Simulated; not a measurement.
# Ti2Ga: a hydrostatic pressure series

One table from this session's results is given with a row withheld; the runs are named, their logs left out.

Method: DFT PBEsol, scalar-relativistic, plane waves, PAW.

1 further run of the same task is left out (set aside as unsound or not needed).

### Starting point

The structure is hexagonal, space group P6_3/mmc (No. 194). Conventional cell: a = 4.475 Å, b = 4.475 Å, c = 5.386 Å, α = 90.00°, β = 90.00°, γ = 120.00°. Ti (site symmetry -6m2) has 5 Ga at 2.58 to 2.69 Å and 6 Ti at 2.91 Å in its first shell of neighbours. Ti (site symmetry -3m) has 8 Ti at 2.69 to 2.91 Å and 6 Ga at 2.91 Å in its first shell of neighbours. Ga (site symmetry -6m2) is surrounded by 11 Ti at 2.58 to 2.91 Å.

Coordinates:

```cif
data_structure
_symmetry_space_group_name_H-M 'P6_3/mmc'
_symmetry_Int_Tables_number 194
_cell_length_a 4.4748
_cell_length_b 4.4748
_cell_length_c 5.3864
_cell_angle_alpha 90.000
_cell_angle_beta 90.000
_cell_angle_gamma 120.000
_cell_volume 93.41
loop_
_atom_site_label
_atom_site_type_symbol
_atom_site_symmetry_multiplicity
_atom_site_Wyckoff_symbol
_atom_site_fract_x
_atom_site_fract_y
_atom_site_fract_z
_atom_site_occupancy
Ti1 Ti 2 d 0.33333 0.66667 0.75000 1
Ti2 Ti 2 a 0.00000 0.00000 0.00000 1
Ga1 Ga 2 c 0.33333 0.66667 0.25000 1
```

It is the result of an earlier relaxation at this level (volume 15.57 Å³/atom; gap on the mesh: none (metal)).

The first run:

input.yaml

```yaml
crystal:
  lattice:
    - [4.5172729609, 0.0, 0.0]
    - [-2.2586364804, 3.9120731399, 0.0]
    - [0.0, 0.0, 5.437487172]
  atoms:
    - { symbol: Ti, position: [0.3333333333, 0.6666666667, 0.75] }
    - { symbol: Ti, position: [0.6666666667, 0.3333333333, 0.25] }
    - { symbol: Ti, position: [0.0, 0.0, 0.0] }
    - { symbol: Ti, position: [0.0, 0.0, 0.5] }
    - { symbol: Ga, position: [0.3333333333, 0.6666666667, 0.25] }
    - { symbol: Ga, position: [0.6666666667, 0.3333333333, 0.75] }
basis:
  ecutwfc: 420
kpoints:
  mp_grid: { grid: [12, 12, 8] }
hamiltonian:
  xc: pbesol
scf:
  occupations: { method: gaussian, width: 0.1 }
output:
  forces: true
  stress: true
  eigenvalues: true
relax:
  adjacent_minimum: "off"
  f_tol: 0.008
  max_steps: 50
  cell: { stress_tol: 0.08, p_target: -3.0 }
```

Launch:

```
> dft run input.yaml --threads 1 --pin off --max-ram 2560MiB --backend cpu --events-out ev --progress --plain --runs-dir out
```

Steps of the session up to this table: -3 GPa; 3 GPa; 8 GPa; Target pressure 15 GPa; 30 GPa; 60 GPa.

One of the session's tables, all rows but one given; the rest of the session is left out.

Lengths are those of the vectors of the cell that was run:

| P (GPa) | V (Å³/atom) | a (Å) | b (Å) | c (Å) | ΔH (eV/atom) |
| --- | --- | --- | --- | --- | --- |
| -3 | 15.95 | 4.509 | 4.509 | 5.436 | -0.295 |
| 0 | 15.57 | 4.475 | 4.475 | 5.386 | 0.000 |
| 3 | 15.23 | 4.444 | 4.444 | 5.342 | 0.288 |
| 8 | 14.74 | 4.399 | 4.399 | 5.275 | 0.756 |
| 15 | 14.16 | 4.345 | 4.345 | 5.196 | 1.386 |
| 30 | ? | ? | ? | ? | ? |
| 60 | 11.89 | 4.114 | 4.114 | 4.866 | 5.003 |

**Question.** Estimate the row for P (GPa) = 30.

Worked estimate for «V (Å³/atom)». A straight line through the neighbours (15, 14.16) and (60, 11.89) gives 14.16 + (11.89 − 14.16) × (30 − 15) / (60 − 15) = 13.40; a parabola fitted to 3 rows on both sides gives 13.12.

The run gave: V (Å³/atom): 13.19; a (Å): 4.251; b (Å): 4.251; c (Å): 5.058; ΔH (eV/atom): 2.664. In «V (Å³/atom)» the line misses by +0.21 and the parabola by -0.07.

ΔH is E + PV over the energy at zero pressure; a, b and c are the vectors of the computed cell. 

Cost: 7 timed runs behind this (inputs of 6 atoms) took 80 s to 4 min of wall time each (median 87 s), on one thread of Arm Neoverse V1 or Arm Neoverse V2. Of these: PBEsol cell relaxation, 4 min. The hosts were shared with other jobs. The program was a development build.
